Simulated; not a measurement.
Crystal: Zr.

```
CELL_PARAMETERS angstrom
-1.81000 1.81000 1.81000
1.81000 -1.81000 1.81000
1.81000 1.81000 -1.81000
ATOMIC_POSITIONS crystal
Zr 0.00000 0.00000 0.00000
```

This isn't the form of Zr at room conditions, which is hcp.

Base run:

* Program: an electronic-structure code
* Functional: PBEsol
* Potentials or basis: built-in PAW
* Cutoff: 420 eV (not typed: the program's choice for these potentials)
* k mesh: 10 × 10 × 10
* Occupations: fermi-dirac, width 0.05 eV
* Spin: no spin polarisation

Its results: band gap on the k mesh none (metal or under the smearing width); pressure -7.0 GPa.

Q: The run is repeated on the same cell with these changes: functional from PBEsol to LDA. What comes out?

A: Band gap on the k mesh none (metal or under the smearing width); pressure -9.8 GPa.

LDA binds more tightly than PBEsol, so the same cell stands under less pressure.

Caveats: the PAW data sets come from PBE, with cores solved anew for the run's functional, which leaves a small shift of forces and pressure.

Wall time of the runs: PBEsol band structure, 0.87 s; LDA band structure, 0.88 s. They ran on 2 threads of Arm Neoverse V2. This isn't a like-for-like benchmark. The hosts were shared, so the times are rough. The program was a development build.
